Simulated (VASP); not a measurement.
Wanted: an ASE script for a VASP 6.6.1 run.

- Task: band structure
- Functional: PBEsol
- Dispersion: D3(BJ)
- Potentials or basis: VASP PAW PBE potentials, release 64 (Ca_sv, K_sv, F)
- Cutoff: 520 eV
- k mesh: 6 × 6 × 6
- Occupations: gaussian, width 0.05 eV
- Spin: no spin polarisation
- Further INCAR settings: ALGO = Normal; EDIFF = 1.00e-06; ISYM = 0

The structure of KCaF3 lies in KCaF3.cif:

```cif
data_KCaF3
_cell_length_a 4.48172600
_cell_length_b 4.48172600
_cell_length_c 4.48172600
_cell_angle_alpha 90.00000000
_cell_angle_beta 90.00000000
_cell_angle_gamma 90.00000000
_space_group_name_H-M_alt 'Pm-3m'
_space_group_name_Hall '-P 4 2 3'
_space_group_IT_number 221
loop_
_space_group_symop_operation_xyz
'x,y,z'
'-x,-y,-z'
'-y,x,z'
'y,-x,-z'
'-x,-y,z'
'x,y,-z'
'y,-x,z'
'-y,x,-z'
'x,-y,-z'
'-x,y,z'
'-y,-x,-z'
'y,x,z'
'-x,y,-z'
'x,-y,z'
'y,x,-z'
'-y,-x,z'
'z,x,y'
'-z,-x,-y'
'z,-y,x'
'-z,y,-x'
'z,-x,-y'
'-z,x,y'
'z,y,-x'
'-z,-y,x'
'-z,x,-y'
'z,-x,y'
'-z,-y,-x'
'z,y,x'
'-z,-x,y'
'z,x,-y'
'-z,y,x'
'z,-y,-x'
'y,z,x'
'-y,-z,-x'
'x,z,-y'
'-x,-z,y'
'-y,z,-x'
'y,-z,x'
'-x,z,y'
'x,-z,-y'
'-y,-z,x'
'y,z,-x'
'-x,-z,-y'
'x,z,y'
'y,-z,-x'
'-y,z,x'
'x,-z,y'
'-x,z,-y'
loop_
_atom_site_label
_atom_site_type_symbol
_atom_site_symmetry_multiplicity
_atom_site_Wyckoff_symbol
_atom_site_fract_x
_atom_site_fract_y
_atom_site_fract_z
_atom_site_occupancy
Ca1 Ca 1 a 0.0000000000 0.0000000000 0.0000000000 1
K1 K 1 b 0.5000000000 0.5000000000 0.5000000000 1
F1 F 3 d 0.5000000000 0.0000000000 0.0000000000 1
```

The cell comes from a database or a generator and needn't be the stable form of this composition.

These files were run (other wordings do the same):

run.py

```python
from ase.calculators.vasp import Vasp
from ase.dft.bandgap import bandgap
from ase.io import read

atoms = read('KCaF3.cif', primitive_cell=True, subtrans_included=False)
calc = Vasp(
    directory='calc',
    xc='pbesol',
    pp='PBE',
    setups='materialsproject',
    prec='Accurate',
    encut=520,
    ediff=1e-06,
    ismear=0,
    sigma=0.05,
    lreal=False,
    lasph=True,
    nelm=80,
    algo='Normal',
    isif=2,
    lwave=False,
    lcharg=True,
    ivdw=12,
    kpts=[6, 6, 6],
    gamma=True,
)
atoms.calc = calc

print('energy (eV):', atoms.get_potential_energy())
print('free energy (eV):', atoms.get_potential_energy(force_consistent=True))
efermi = calc.get_fermi_level()
print('Fermi level (eV):', efermi)
path = atoms.cell.bandpath(npoints=40, eps=1e-4)
print('path:', path.path)
calc.set(kpts=path.kpts, reciprocal=True, icharg=11, isym=0, lcharg=False)
calc.calculate(atoms)
print('gap on the path (eV):', bandgap(calc, efermi=efermi)[0])
print('direct gap on the path (eV):', bandgap(calc, efermi=efermi, direct=True)[0])
```

Potentials or basis: VASP PAW PBE potentials, release 64 (Ca_sv, K_sv, F).

Launch:

```sh
$ python run.py
```

It gave:

```
Band gap along the path    : 6.02 eV, indirect (least direct gap 6.19 eV)
Dispersion energy per atom : -0.129 eV
```

Caveat: the log is that of the step along the path at fixed density, whose energy, stress, charges and moments have no meaning.

Wall time 75 s on 1 thread of Intel(R) Xeon(R) Platinum 8488C (Sapphire Rapids) (shared host), peak memory 0.25 GiB.
